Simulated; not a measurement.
**ClF₃: checking a database structure before trusting its electric field gradients**

The cell is a Materials Project structure (computed, not necessarily an observed phase), atoms as given.

Space group Pnma (No. 62); a = 8.5735, b = 6.0524, c = 4.3968 Å.

```csv
site,Wyckoff,site symmetry,x,y,z
Cl,4c,.m.,0.1603,0.7500,0.6147
F5,4c,.m.,0.0440,0.7500,0.9033
F6,8d,1,0.8470,0.9639,0.3686
```

One atom of each set is listed.

The numbers come from a DFT calculation (PBE, plane waves and PAW, scalar-relativistic, 420 eV cutoff, Γ-centred 4×5×7 k-points, Fermi–Dirac smearing 0.05 eV).

Q: Do the atoms and the cell lie near the calculated equilibrium?

A: Not quite. The largest force is 0.53 eV/Å, on atom 10 (F: 1 Cl at 1.61 Å), and the pressure is 4.2 GPa. Relaxing the atoms is still advisable, since electric field gradients respond to shifts of a few hundredths of an ångström.

Run time: the run behind this (16 atoms in its input) took 47 s (wall time) on one thread of Arm Neoverse V1. The host was shared with other jobs. The program was a development build.
